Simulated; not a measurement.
**BeBr2: consecutive steps of a trajectory**

Computed with an electronic-structure code, DFT PBE+D3(BJ), scalar-relativistic, plane waves, PAW. The runs took a 420 eV cutoff, a shifted (0.5, 0.5, 0.0 steps) 2×2×1 mesh and Fermi–Dirac smearing (0.1 eV). The mesh is coarse. No spin polarisation.

18 atoms, starting at 1.04 times the perfect crystal's volume (space group Ibam, the cell as given, not relaxed at this level); constant energy, velocities drawn at 1200 K, fixed cell; 56 steps of 3 fs. The run is short and not equilibrated. The time step is on the long side.

Positions in Å, velocities in 0.01 Å/fs, forces in eV/Å; dE is the potential energy from the first frame shown.

```xyz
18
Lattice="2.8211 -5.2710 2.8080 -5.6423 0.0000 5.6159 -2.8211 -5.2710 -8.4239" Properties=species:S:1:pos:R:3:v100:R:3:forces:R:3 pbc="T T T" time_fs=57.00 dE_eV=0.0000 T_K=380
Be   -2.7833   -5.5056   -1.3725    0.2587   -0.5724    0.3495   -0.2016    0.7065   -0.0486
Be   -2.5759   -5.2245    4.1788    0.1660   -0.7244   -0.4269   -0.7279   -0.1178   -0.1885
Be   -2.5901   -5.3011   -6.9147    0.5559    0.3875   -1.4989   -0.9383   -0.3699    0.3893
Be   -2.9554   -4.9635    1.4122   -0.7490    0.4071    0.0007   -0.2932   -0.3744   -0.3489
Be   -3.0352   -5.4358    6.9067   -0.3147    0.1722    1.2790    0.5369    0.5047   -0.5941
Be   -2.6249   -5.2647   -4.2314    0.5251   -0.2254    1.0722   -0.7117    0.3433    0.5926
Br   -1.6721   -3.9811   -2.7346   -0.0601   -0.0186    0.0860    0.2400   -0.7409    0.0348
Br   -1.5792   -3.9164    2.7205   -0.0822    0.2566   -0.0643   -0.2080    0.2616    0.4161
Br   -4.5549   -9.6534   -0.1412    0.0598   -0.2640    0.0486    1.3917    1.4147    0.2476
Br   -1.2137   -1.1005   -0.0262   -0.3032   -0.1063    0.1816   -1.1295   -1.2142    1.3189
Br   -4.0608   -6.4740   -2.9199    0.0665    0.0444   -0.0589    0.5803   -0.0099    0.4124
Br   -3.8181   -6.5064    2.7887    0.2978    0.1392    0.0071   -0.2711    0.6484    0.2327
Br   -1.6278   -6.3327    0.3802   -0.0666    0.2820    0.1787   -0.1022   -0.0205   -1.6442
Br   -4.3666   -1.1704    2.8153    0.1790    0.0045   -0.2425    0.0655   -0.1482   -0.2907
Br   -1.5465   -6.7045   -5.3885   -0.0911   -0.0864    0.2511   -0.2007    0.7631   -0.9020
Br   -4.1518   -4.2180    5.5094   -0.2118   -0.1895   -0.3013    0.4114    0.0305   -0.1608
Br   -1.1259   -9.1824   -2.6302    0.3185    0.0371    0.1406    0.9182   -0.9435   -0.6577
Br   -4.1771   -4.0038   -0.3710   -0.1564   -0.0364   -0.3140    0.6403   -0.7334    1.1911
18
Lattice="2.8211 -5.2710 2.8080 -5.6423 0.0000 5.6159 -2.8211 -5.2710 -8.4239" Properties=species:S:1:pos:R:3:v100:R:3:forces:R:3 pbc="T T T" time_fs=60.00 dE_eV=0.0786 T_K=345
Be   -2.7765   -5.5193   -1.3622    0.1884   -0.3413    0.3272   -0.2364    0.7322   -0.0903
Be   -2.5744   -5.2468    4.1651   -0.0611   -0.7411   -0.4753   -0.6864    0.0139   -0.1128
Be   -2.5780   -5.2913   -6.9578    0.2213    0.2301   -1.2812   -1.1456   -0.6102    0.9664
Be   -2.9793   -4.9531    1.4105   -0.8225    0.2938   -0.1098   -0.1643   -0.3313   -0.3393
Be   -3.0421   -5.4282    6.9422   -0.1427    0.3346    1.0186    0.5342    0.5064   -1.0279
Be   -2.6126   -5.2698   -4.1964    0.2878   -0.1202    1.2166   -0.7662    0.3117    0.3068
Br   -1.6737   -3.9821   -2.7320   -0.0500   -0.0443    0.0891    0.3169   -0.6765    0.1362
Br   -1.5818   -3.9085    2.7188   -0.0910    0.2649   -0.0498   -0.2761    0.1980    0.3866
Br   -4.5523   -9.6606   -0.1397    0.1147   -0.2085    0.0523    1.6394    1.6478   -0.0427
Br   -1.2234   -1.1043   -0.0200   -0.3445   -0.1507    0.2304   -1.1515   -1.2360    1.3767
Br   -4.0585   -6.4727   -2.9215    0.0871    0.0434   -0.0428    0.5613   -0.0427    0.4785
Br   -3.8093   -6.5019    2.7890    0.2862    0.1609    0.0148   -0.3714    0.5489    0.1917
Br   -1.6298   -6.3243    0.3846   -0.0705    0.2810    0.1195   -0.1078   -0.0321   -1.6266
Br   -4.3612   -1.1704    2.8079    0.1800   -0.0001   -0.2510   -0.0078   -0.1067   -0.1747
Br   -1.5493   -6.7067   -5.3814   -0.0983   -0.0581    0.2178   -0.2005    0.8003   -0.9372
Br   -4.1580   -4.2237    5.5003   -0.1954   -0.1897   -0.3051    0.4945   -0.0402   -0.0491
Br   -1.1159   -9.1818   -2.6263    0.3521    0.0028    0.1168    0.9394   -0.9525   -0.6577
Br   -4.1815   -4.0053   -0.3798   -0.1334   -0.0629   -0.2704    0.6284   -0.7307    1.2157
18
Lattice="2.8211 -5.2710 2.8080 -5.6423 0.0000 5.6159 -2.8211 -5.2710 -8.4239" Properties=species:S:1:pos:R:3:v100:R:3:forces:R:3 pbc="T T T" time_fs=63.00 dE_eV=0.1326 T_K=322
Be   -2.7720   -5.5260   -1.3528    0.1087   -0.1065    0.2919   -0.2596    0.7302   -0.1295
Be   -2.5795   -5.2690    4.1503   -0.2661   -0.7134   -0.4972   -0.5899    0.1585   -0.0239
Be   -2.5768   -5.2873   -6.9916   -0.1722    0.0039   -0.8983   -1.3042   -0.7985    1.4177
Be   -3.0047   -4.9459    1.4056   -0.8513    0.1977   -0.2136   -0.0147   -0.2667   -0.3066
Be   -3.0438   -5.4157    6.9678    0.0154    0.4848    0.6489    0.4504    0.4294   -1.2739
Be   -2.6077   -5.2719   -4.1584    0.0397   -0.0337    1.2650   -0.7789    0.2271   -0.0056
Br   -1.6751   -3.9838   -2.7293   -0.0370   -0.0671    0.0960    0.4011   -0.5846    0.2495
Br   -1.5847   -3.9005    2.7175   -0.1026    0.2706   -0.0365   -0.3647    0.1162    0.3499
Br   -4.5480   -9.6659   -0.1381    0.1776   -0.1456    0.0467    1.8317    1.8257   -0.2649
Br   -1.2344   -1.1095   -0.0123   -0.3850   -0.1943    0.2793   -1.0847   -1.1727    1.3238
Br   -4.0556   -6.4714   -2.9225    0.1069    0.0413   -0.0242    0.5275   -0.0765    0.5480
Br   -3.8010   -6.4968    2.7895    0.2705    0.1785    0.0206   -0.4940    0.4210    0.1300
Br   -1.6320   -6.3159    0.3873   -0.0744    0.2796    0.0609   -0.1119   -0.0440   -1.6057
Br   -4.3558   -1.1704    2.8003    0.1786   -0.0033   -0.2559   -0.0695   -0.0706   -0.0971
Br   -1.5524   -6.7080   -5.3754   -0.1060   -0.0283    0.1839   -0.2197    0.8482   -0.9327
Br   -4.1636   -4.2294    5.4911   -0.1765   -0.1919   -0.3052    0.5477   -0.0825    0.0426
Br   -1.1048   -9.1823   -2.6232    0.3860   -0.0316    0.0930    0.9338   -0.9467   -0.6550
Br   -4.1851   -4.0076   -0.3873   -0.1112   -0.0891   -0.2261    0.5997   -0.7135    1.2337
18
Lattice="2.8211 -5.2710 2.8080 -5.6423 0.0000 5.6159 -2.8211 -5.2710 -8.4239" Properties=species:S:1:pos:R:3:v100:R:3:forces:R:3 pbc="T T T" time_fs=66.00 dE_eV=0.1280 T_K=324
Be   -2.7700   -5.5257   -1.3447    0.0241    0.1238    0.2450   -0.2674    0.7034   -0.1627
Be   -2.5904   -5.2896    4.1353   -0.4319   -0.6379   -0.4876   -0.4424    0.3120    0.0840
Be   -2.5883   -5.2911   -7.0117   -0.5979   -0.2630   -0.4092   -1.3466   -0.8635    1.6281
Be   -3.0303   -4.9413    1.3977   -0.8307    0.1239   -0.3041    0.1427   -0.1930   -0.2571
Be   -3.0412   -5.3991    6.9811    0.1372    0.5984    0.2327    0.3079    0.2775   -1.3180
Be   -2.6102   -5.2718   -4.1205   -0.2066    0.0217    1.2130   -0.7544    0.1180   -0.3181
Br   -1.6760   -3.9861   -2.7263   -0.0209   -0.0864    0.1071    0.4858   -0.4766    0.3628
Br   -1.5880   -3.8923    2.7166   -0.1175    0.2732   -0.0245   -0.4618    0.0271    0.3107
Br   -4.5417   -9.6693   -0.1368    0.2450   -0.0786    0.0362    1.8908    1.8727   -0.3179
Br   -1.2465   -1.1160   -0.0032   -0.4215   -0.2341    0.3244   -0.9299   -1.0226    1.1613
Br   -4.0521   -6.4702   -2.9229    0.1250    0.0378   -0.0031    0.4760   -0.1147    0.6187
Br   -3.7931   -6.4912    2.7902    0.2500    0.1910    0.0237   -0.6371    0.2673    0.0435
Br   -1.6343   -6.3075    0.3883   -0.0785    0.2779    0.0032   -0.1154   -0.0544   -1.5829
Br   -4.3505   -1.1706    2.7926    0.1751   -0.0052   -0.2587   -0.1275   -0.0352   -0.0548
Br   -1.5557   -6.7084   -5.3704   -0.1145    0.0033    0.1507   -0.2520    0.8944   -0.9004
Br   -4.1686   -4.2352    5.4820   -0.1562   -0.1952   -0.3025    0.5722   -0.0981    0.1095
Br   -1.0927   -9.1837   -2.6208    0.4193   -0.0656    0.0694    0.9048   -0.9327   -0.6504
Br   -4.1881   -4.0107   -0.3934   -0.0903   -0.1143   -0.1812    0.5544   -0.6816    1.2438
18
Lattice="2.8211 -5.2710 2.8080 -5.6423 0.0000 5.6159 -2.8211 -5.2710 -8.4239" Properties=species:S:1:pos:R:3:v100:R:3:forces:R:3 pbc="T T T" time_fs=69.00 dE_eV=0.0553 T_K=356
Be   -2.7705   -5.5186   -1.3381   -0.0600    0.3418    0.1886   -0.2560    0.6542   -0.1885
Be   -2.6054   -5.3072    4.1210   -0.5438   -0.5126   -0.4405   -0.2545    0.4679    0.2095
Be   -2.6127   -5.3031   -7.0161   -1.0119   -0.5257    0.1023   -1.2317   -0.7727    1.5573
Be   -3.0546   -4.9385    1.3873   -0.7604    0.0732   -0.3767    0.2953   -0.1229   -0.1952
Be   -3.0356   -5.3798    6.9817    0.2118    0.6567   -0.1700    0.1565    0.0856   -1.1894
Be   -2.6200   -5.2706   -4.0856   -0.4389    0.0435    1.0656   -0.6923    0.0174   -0.5998
Br   -1.6763   -3.9889   -2.7229   -0.0020   -0.1017    0.1220    0.5604   -0.3696    0.4587
Br   -1.5917   -3.8841    2.7160   -0.1360    0.2726   -0.0139   -0.5558   -0.0594    0.2731
Br   -4.5333   -9.6706   -0.1359    0.3113   -0.0130    0.0273    1.7684    1.7505   -0.1709
Br   -1.2597   -1.1235    0.0071   -0.4514   -0.2674    0.3622   -0.7199   -0.8143    0.9266
Br   -4.0481   -6.4691   -2.9227    0.1410    0.0328    0.0206    0.4046   -0.1603    0.6889
Br   -3.7860   -6.4853    2.7910    0.2241    0.1975    0.0233   -0.7942    0.0950   -0.0683
Br   -1.6367   -6.2992    0.3875   -0.0828    0.2757   -0.0537   -0.1194   -0.0624   -1.5596
Br   -4.3453   -1.1707    2.7848    0.1694   -0.0059   -0.2604   -0.1862    0.0014   -0.0405
Br   -1.5592   -6.7078   -5.3663   -0.1243    0.0363    0.1190   -0.2915    0.9280   -0.8543
Br   -4.1729   -4.2411    5.4729   -0.1355   -0.1986   -0.2978    0.5697   -0.0900    0.1512
Br   -1.0796   -9.1862   -2.6190    0.4512   -0.0991    0.0459    0.8541   -0.9146   -0.6448
Br   -4.1905   -4.0145   -0.3981   -0.0713   -0.1382   -0.1361    0.4925   -0.6337    1.2459
18
Lattice="2.8211 -5.2710 2.8080 -5.6423 0.0000 5.6159 -2.8211 -5.2710 -8.4239" Properties=species:S:1:pos:R:3:v100:R:3:forces:R:3 pbc="T T T" time_fs=72.00 dE_eV=-0.0627 T_K=409
Be   -2.7736   -5.5052   -1.3334   -0.1368    0.5407    0.1249   -0.2227    0.5843   -0.2078
Be   -2.6230   -5.3204    4.1088   -0.5920   -0.3388   -0.3522   -0.0460    0.6145    0.3404
Be   -2.6490   -5.3226   -7.0056   -1.3665   -0.7396    0.5566   -0.9759   -0.5587    1.2712
Be   -3.0760   -4.9369    1.3751   -0.6435    0.0427   -0.4279    0.4322   -0.0671   -0.1231
Be   -3.0285   -5.3597    6.9709    0.2449    0.6540   -0.5115    0.0499   -0.1022   -0.9372
Be   -2.6365   -5.2692   -4.0566   -0.6443    0.0388    0.8373   -0.5867   -0.0461   -0.8216
Br   -1.6761   -3.9922   -2.7190    0.0193   -0.1135    0.1397    0.6123   -0.2826    0.5191
Br   -1.5961   -3.8760    2.7158   -0.1576    0.2691   -0.0046   -0.6372   -0.1352    0.2400
Br   -4.5230   -9.6701   -0.1352    0.3701    0.0457    0.0261    1.4804    1.4881    0.1038
Br   -1.2736   -1.1320    0.0185   -0.4735   -0.2928    0.3911   -0.5002   -0.5903    0.6696
Br   -4.0437   -6.4682   -2.9217    0.1540    0.0260    0.0468    0.3127   -0.2156    0.7577
Br   -3.7797   -6.4793    2.7916    0.1925    0.1978    0.0185   -0.9525   -0.0819   -0.1982
Br   -1.6392   -6.2909    0.3851   -0.0872    0.2734   -0.1098   -0.1235   -0.0678   -1.5365
Br   -4.3403   -1.1709    2.7769    0.1616   -0.0051   -0.2619   -0.2459    0.0389   -0.0448
Br   -1.5631   -6.7062   -5.3632   -0.1357    0.0702    0.0889   -0.3337    0.9421   -0.8048
Br   -4.1767   -4.2471    5.4641   -0.1154   -0.2013   -0.2920    0.5418   -0.0609    0.1699
Br   -1.0656   -9.1897   -2.6180    0.4808   -0.1318    0.0227    0.7810   -0.8914   -0.6384
Br   -4.1924   -4.0189   -0.4015   -0.0549   -0.1599   -0.0911    0.4138   -0.5681    1.2408
18
Lattice="2.8211 -5.2710 2.8080 -5.6423 0.0000 5.6159 -2.8211 -5.2710 -8.4239" Properties=species:S:1:pos:R:3:v100:R:3:forces:R:3 pbc="T T T" time_fs=75.00 dE_eV=-0.1887 T_K=466
Be   -2.7787   -5.4862   -1.3306   -0.1994    0.7139    0.0558   -0.1668    0.4943   -0.2229
Be   -2.6410   -5.3276    4.0999   -0.5744   -0.1223   -0.2249    0.1555    0.7337    0.4522
Be   -2.6947   -5.3475   -6.9827   -1.6261   -0.8768    0.9040   -0.6408   -0.2962    0.8924
Be   -3.0932   -4.9359    1.3617   -0.4866    0.0267   -0.4543    0.5448   -0.0325   -0.0418
Be   -3.0209   -5.3406    6.9510    0.2561    0.5969   -0.7603    0.0198   -0.2537   -0.6116
Be   -2.6587   -5.2683   -4.0354   -0.8079    0.0222    0.5507   -0.4323   -0.0576   -0.9630
Br   -1.6752   -3.9958   -2.7145    0.0418   -0.1228    0.1587    0.6314   -0.2291    0.5310
Br   -1.6012   -3.8680    2.7158   -0.1818    0.2631    0.0036   -0.6997   -0.1949    0.2128
Br   -4.5111   -9.6679   -0.1344    0.4168    0.0937    0.0350    1.0949    1.1597    0.3853
Br   -1.2881   -1.1411    0.0306   -0.4881   -0.3105    0.4110   -0.3065   -0.3860    0.4303
Br   -4.0389   -6.4675   -2.9199    0.1633    0.0170    0.0755    0.2030   -0.2805    0.8237
Br   -3.7744   -6.4734    2.7921    0.1554    0.1919    0.0089   -1.0919   -0.2424   -0.3296
Br   -1.6419   -6.2828    0.3809   -0.0917    0.2709   -0.1651   -0.1259   -0.0714   -1.5141
Br   -4.3356   -1.1710    2.7690    0.1516   -0.0031   -0.2638   -0.3030    0.0753   -0.0572
Br   -1.5674   -6.7036   -5.3610   -0.1485    0.1042    0.0606   -0.3752    0.9349   -0.7579
Br   -4.1799   -4.2532    5.4554   -0.0967   -0.2027   -0.2858    0.4908   -0.0129    0.1707
Br   -1.0508   -9.1941   -2.6177    0.5073   -0.1635   -0.0003    0.6835   -0.8574   -0.6308
Br   -4.1938   -4.0241   -0.4036   -0.0416   -0.1790   -0.0463    0.3184   -0.4833    1.2304
```

Q: What is the next frame?

A:
```xyz
18
Lattice="2.8211 -5.2710 2.8080 -5.6423 0.0000 5.6159 -2.8211 -5.2710 -8.4239" Properties=species:S:1:pos:R:3:v100:R:3:forces:R:3 pbc="T T T" time_fs=78.00 dE_eV=-0.2946 T_K=514
Be   -2.7855   -5.4624   -1.3300   -0.2407    0.8550   -0.0181   -0.0904    0.3846   -0.2369
Be   -2.6574   -5.3277    4.0953   -0.4981    0.1244   -0.0696    0.3195    0.8025    0.5146
Be   -2.7466   -5.3752   -6.9513   -1.7761   -0.9336    1.1312   -0.2932   -0.0572    0.5220
Be   -3.1052   -4.9353    1.3478   -0.2985    0.0180   -0.4535    0.6268   -0.0216    0.0470
Be   -3.0131   -5.3239    6.9253    0.2700    0.4988   -0.8996    0.0667   -0.3570   -0.2558
Be   -2.6850   -5.2679   -4.0235   -0.9146    0.0094    0.2332   -0.2320   -0.0222   -1.0140
Br   -1.6736   -3.9996   -2.7094    0.0644   -0.1307    0.1773    0.6149   -0.2111    0.4913
Br   -1.6070   -3.8602    2.7160   -0.2079    0.2553    0.0109   -0.7391   -0.2355    0.1924
Br   -4.4980   -9.6644   -0.1331    0.4491    0.1298    0.0525    0.6898    0.8373    0.5826
Br   -1.3029   -1.1506    0.0432   -0.4965   -0.3215    0.4230   -0.1542   -0.2188    0.2306
Br   -4.0339   -6.4672   -2.9172    0.1685    0.0056    0.1064    0.0835   -0.3504    0.8836
Br   -3.7703   -6.4678    2.7922    0.1141    0.1809   -0.0050   -1.1892   -0.3618   -0.4383
Br   -1.6447   -6.2747    0.3751   -0.0962    0.2682   -0.2195   -0.1239   -0.0750   -1.4919
Br   -4.3312   -1.1711    2.7611    0.1397    0.0003   -0.2661   -0.3529    0.1091   -0.0688
Br   -1.5720   -6.7000   -5.3596   -0.1628    0.1376    0.0339   -0.4133    0.9081   -0.7159
Br   -4.1825   -4.2593    5.4469   -0.0802   -0.2020   -0.2798    0.4203    0.0508    0.1615
Br   -1.0352   -9.1995   -2.6180    0.5298   -0.1936   -0.0230    0.5593   -0.8030   -0.6220
Br   -4.1949   -4.0297   -0.4043   -0.0321   -0.1946   -0.0020    0.2073   -0.3789    1.2179
```

Cost: 1 run of about 9.7 core-minutes (earlier runs that led there not counted), on Arm Neoverse N1 (shared hosts).